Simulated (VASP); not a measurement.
Here is a VASP 6.6.1 calculation.

INCAR

```
PREC = Accurate ; ENCUT = 520
EDIFF = 1E-7 ; ISMEAR = 0
SIGMA = 0.02 ; LREAL = F
LASPH = T ; NELM = 80
ALGO = Normal ; ISIF = 2
LWAVE = F ; LCHARG = F
GGA = PE ; NBANDS = 12
```

Contents of KPOINTS:

```
Automatic mesh
0
Gamma
  6 6 6
```

POSCAR

```
CsH
1.0
    3.8537483585      0.0000000000      0.0000000000
    0.0000000000      3.8537483585      0.0000000000
    0.0000000000      0.0000000000      3.8537483585
Cs H
1 1
Direct
    0.0000000000      0.0000000000      0.0000000000
    0.5000000000      0.5000000000      0.5000000000
```

Potentials or basis: VASP PAW PBE potentials, release 64 (Cs_sv, H).

Command:

```console
$ cat potpaw_PBE.64/Cs_sv/POTCAR potpaw_PBE.64/H/POTCAR > POTCAR
$ mpirun -np 1 vasp_std > vasp.out
```

(1) What does it give for the band gap on the k mesh?

(2) What does it give for the pressure?

Results:

(1) 2.58 eV, indirect (least direct gap 2.74 eV).

(2) 0.0 GPa.

Caveat: spin-orbit coupling is left out, which moves the levels of the heavy elements.

Time and hardware: the PBE single point behind this (2 atoms in its input) took 11 s (wall time) on one MPI rank of Intel Xeon Platinum 8375C (Ice Lake). The host was shared with other jobs, which can slow a run.
